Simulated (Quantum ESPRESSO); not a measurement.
# PrO: equation of state with PBE

Crystal: PrO.

```
Pr O
1.0
     0.00000    2.53937    2.53937
     2.53937    0.00000    2.53937
     2.53937    2.53937    0.00000
Pr O
1 1
Direct
  0.00000 0.00000 0.00000
  0.50000 0.50000 0.50000
```

The cell comes from a database or a generator and needn't be the stable form of this composition.

```yaml
Program: Quantum ESPRESSO 7.5
Task: equation of state
Functional: PBE
Potentials_or_basis: SSSP 1.3 efficiency PBE
Cutoff: 748 eV
Density_cutoff: 5987 eV
k_mesh: 9 × 9 × 9
Occupations: fermi-dirac, width 0.05 eV
Spin: collinear spin, ferromagnetic start
Starting_moments: "[2.0, 0.0] μB"
```

| Item | Value |
| --- | --- |
| Equilibrium volume | 15.74 Å³/atom |
| Bulk modulus | 117 GPa |
| Pressure derivative of the bulk modulus | 5.5 (rough: it moves with the points fitted) |

Energy against volume, from the lowest point:
```
volume (Å³/atom)  energy (meV/atom)
          15.392               2.92
          15.720               0.00
          16.047               2.14
          16.375               8.68
          16.702              19.03
          17.030              32.76
```

All runs of the series together: 8.9 min on 1 thread of Intel(R) Xeon(R) Platinum 8488C (Sapphire Rapids) (shared host).

Caveat: the magnetic or orbital state may not be the lowest; without U or exact exchange the f levels are misplaced, which can close gaps and shift moments and volumes. The state reached can hang on the start; a lower one may exist.
